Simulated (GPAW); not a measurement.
Input of a GPAW 26.7.0 run:

File run.py:

```python
from ase import Atoms
from ase.filters import FrechetCellFilter
from ase.io import write
from ase.optimize import BFGS
from ase.units import GPa
from gpaw import GPAW, PW, setup_paths

setup_paths.insert(0, '.')

atoms = Atoms(['Si', 'Si', 'C', 'C'],
              cell=[[3.076, 0.0, 0.0],
                    [-1.538, 2.663894142, 0.0],
                    [0.0, 0.0, 5.048]],
              scaled_positions=[[0.6666666667, 0.3333333333, 0.5],
                                [0.3333333333, 0.6666666667, 0.0],
                                [0.6666666667, 0.3333333333, 0.885],
                                [0.3333333333, 0.6666666667, 0.385]],
              pbc=True)

calc = GPAW(mode=PW(800),
            xc='PBEsol',
            kpts={'size': (7, 7, 4), 'gamma': True},
            occupations={'name': 'fermi-dirac', 'width': 0.05},
            nbands=18,
            convergence={'density': 1e-05, 'forces': 0.0001},
            maxiter=150,
            txt='gpaw.txt')
atoms.calc = calc
opt = BFGS(FrechetCellFilter(atoms, scalar_pressure=10 * GPa), trajectory='relax.traj', logfile='-')
done = opt.run(fmax=0.02, steps=60)
calc.write('gs.gpw')
write('result.traj', atoms)
print('Converged:', done)
print('Cell:', atoms.cell.cellpar().round(4))
print('Volume:', round(atoms.get_volume(), 4))
print(atoms.get_scaled_positions().round(5))
```

Potentials or basis: PAW data sets generated in the run's folder for this functional, pw.

The run is started by

```bash
$ gpaw-setup -f PBEsol C Si
$ OMP_NUM_THREADS=1 python run.py
```

Question: Predict the relaxed cell.

Answer: a = 3.040 Å, b = 3.040 Å, c = 4.985 Å, α = 90.00°, β = 90.00°, γ = 120.00°.

Question: What does it give for the relaxed volume?

Answer: 9.98 Å³/atom.

Step by step:
```
step  energy change (eV)  largest force (eV/Å)  pressure (GPa)  volume (Å³)
   1              0.0000                0.7587            1.47        41.36
   2             -0.0230                0.4198            2.62        41.12
   3             -0.0129                0.2487            6.08        40.52
   4             -0.0100                0.1514            6.80        40.40
   5              0.0155                0.0106            9.97        39.90
```

Caveat: the real-space grid changes only in steps as the cell moves.

Time and hardware: the PBEsol cell relaxation behind this (4 atoms in its input) took 89 s of wall time on one thread of Arm Neoverse V1. The host was shared with other jobs, which can slow a run.
